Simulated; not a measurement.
# Structures of Ba2HN: which is lowest?

Plane-wave DFT with scalar-relativistic PAW potentials, cutoff 420 eV, Γ-centred meshes chosen by cell and gap, Gaussian smearing with energies taken to zero width. Every cell was relaxed (cell and atoms) in a run of its own, within the symmetry of its start. Functional: PBE.

Relaxed structures (starts from databases or built by putting these elements on another compound's sites):
A. P6_3/mmc, 8 atoms in the computed cell, a = 4.000 Å, c = 14.129 Å; sites (symmetry × multiplicity) Ba 3m. × 4, H -6m2 × 2, N -3m. × 2; start: built
B. P3m1, 4 atoms in the computed cell, a = 4.065 Å, c = 7.304 Å; sites (symmetry × multiplicity) Ba 3m. × 1 + 3m. × 1, H 3m. × 1, N 3m. × 1; start: built
C. P6_3/mmc, 8 atoms in the computed cell, a = 3.966 Å, c = 16.081 Å; sites (symmetry × multiplicity) Ba 3m. × 4, H -3m. × 2, N -6m2 × 2; start: built
D. R-3m, 4 atoms in the computed cell, a = 4.023 Å, c = 20.738 Å; sites (symmetry × multiplicity) Ba 3m × 6, H -3m × 3, N -3m × 3; start: database

Q: Rank them by energy. Could pressure change the order?

A:
| structure | group | E − E(lowest) (meV/atom) | V (Å³/atom) | gap on mesh (eV) |
| --- | --- | --- | --- | --- |
| D | R-3m | 0.0 | 24.22 | 1.11 |
| A | P6_3/mmc | 14.4 | 24.47 | 1.06 |
| B | P3m1 | 43 | 26.13 | 1.16 |
| C | P6_3/mmc | 252 | 27.38 | 0.75 |

D is lowest, 14 meV/atom under A. The lowest is also the densest of these, so pressure wouldn't bring one of the others in at first order. Other structures may lie lower than all of these, and vibrations aren't counted.

Spin-orbit coupling is left out, which matters for the bands of heavy elements.

Timing: 4 timed runs behind this (PBE cell relaxation; inputs of 4 to 8 atoms) needed 61 s to 2.2 min of wall time each, on one thread of Arm Neoverse V2. Launch command: `dft run input.yaml --threads 1 --pin off --max-ram 2560MiB --backend cpu --events-out ev --progress --plain --runs-dir out`. The hosts were shared, and the program was a development build.
